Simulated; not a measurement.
Relax this structure to zero stress and force, keeping its symmetry:

```cif
data_structure
_symmetry_space_group_name_H-M 'Pm-3m'
_symmetry_Int_Tables_number 221
_cell_length_a 3.0000
_cell_length_b 3.0000
_cell_length_c 3.0000
_cell_angle_alpha 90.000
_cell_angle_beta 90.000
_cell_angle_gamma 90.000
_cell_volume 27.00
loop_
_atom_site_label
_atom_site_type_symbol
_atom_site_symmetry_multiplicity
_atom_site_Wyckoff_symbol
_atom_site_fract_x
_atom_site_fract_y
_atom_site_fract_z
_atom_site_occupancy
V1 V 1 b 0.50000 0.50000 0.50000 1
Ru1 Ru 1 a 0.00000 0.00000 0.00000 1
```

Theory: DFT r2SCAN, scalar-relativistic, plane waves, PAW.

Settings: cutoff 500 eV, Γ-centred mesh 14×14×14 on the computed 2-atom cell, Gaussian smearing of 0.10 eV; collinear spin from starting moments 1.05 -0.19 μB.

What does it relax to?

The volume falls by 0.05 Å³/atom to 13.45 Å³/atom, and the energy falls by 0.1 meV/atom. The cell ends with a moment of 0.81 μB (only this magnetic start was tried). Final structure:
```cif
data_structure
_symmetry_space_group_name_H-M 'P 1'
_symmetry_Int_Tables_number 1
_cell_length_a 2.9964
_cell_length_b 2.9964
_cell_length_c 2.9964
_cell_angle_alpha 90.000
_cell_angle_beta 90.000
_cell_angle_gamma 90.000
_cell_volume 26.90
loop_
_atom_site_label
_atom_site_type_symbol
_atom_site_fract_x
_atom_site_fract_y
_atom_site_fract_z
_atom_site_occupancy
V1 V 0.50000 0.50000 0.50000 1
Ru1 Ru 0.00000 0.00000 0.00000 1
```

The state reached may not be the lowest one.

Cost: 1 run of about 1.7 core-minutes, on Arm Neoverse V1 (shared hosts).